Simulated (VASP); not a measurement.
Runs of VASP 6.6.1 on Li2O. The structure is cubic, space group Fm-3m (No. 225). Conventional cell: a = 4.654 Å, b = 4.654 Å, c = 4.654 Å, α = 90.00°, β = 90.00°, γ = 90.00°. O (site symmetry m-3m) is surrounded by 8 Li at 2.02 Å. Li (site symmetry -43m) has 4 O at 2.02 Å as nearest neighbours. The cell comes from a database or a generator and needn't be the stable form of this composition.

| task | level | potentials or basis | cell | k mesh | cutoff (eV) | smearing | grid for exact exchange (PRECFOCK) | exchange at q = 0 | atoms held fixed (from 0) | other keys | mesh quality | gap on the mesh (eV) | pressure (GPa) |
| --- | --- | --- | --- | --- | --- | --- | --- | --- | --- | --- | --- | --- | --- |
| single point | B3LYP+TS | VASP PAW PBE potentials, release 64 (O, Li_sv) | volume scaled by 0.8 | 5 × 5 × 5 | 520 | gaussian 0.1 eV | Fast | default | - | - | coarse | (a) | - |
| electric field gradients | revTPSS+D4 | VASP PAW PBE potentials, release 64 (O_GW, Li_sv_GW) | cell strained at random at fixed volume | 10 × 10 × 10 | 600 | gaussian 0.05 eV | - | - | - | - | not flagged | 4.81 | -4.8 |
| relaxation of the atoms | HSE03 | VASP PAW PBE potentials, release 54 (O, Li) | atoms relaxed from: atoms moved at random, drawn with an rms of 0.05 Å | 5 × 5 × 5 | 500 | gaussian 0.05 eV | Fast | - | [0] | - | coarse | 6.49 | -3.8 |
| single point | RPBE | VASP PAW PBE potentials, release 54 (O, Li_sv) | as given | 10 × 10 × 10 | 520 | gaussian 0.02 eV | - | - | - | - | not flagged | 5.06 | - |
| electron localisation function | LDA | VASP PAW LDA potentials, release 64 (O, Li_sv) | as given | 10 × 10 × 10 | 520 | fermi-dirac 0.02 eV | - | - | - | EDIFF = 1e-05 | not flagged | 4.75 | - |

Alike in all rows: no spin polarisation.

Task: Estimate the missing entries.

Result: (a) 8.05.

Caveats: some runs use coarse meshes; the PAW data sets were made with another functional, which shifts forces and pressure a little (some runs); the cutoff is under 1.25 times the usual one of these potentials, so pressure, stress and relaxed cells hold a basis-set (Pulay) error (some runs); an odd mesh through Γ misses points on the zone boundary, where band edges often lie (some runs).

The runs don't all hold the same shells in valence.

Runs at the PBE level aren't shown here.

Cost: 5 timed runs behind this (inputs of 3 atoms) took 9.4 s to 13 min of wall time each (median 2.3 min), on one MPI rank of Intel Xeon Platinum 8488C (Sapphire Rapids). For example: RPBE single point, 14 s; HSE03 relaxation, 10 min. Launch command of the longest: `mpirun -np 1 vasp_std > vasp.out`. This isn't a like-for-like benchmark. The hosts were shared with other jobs.
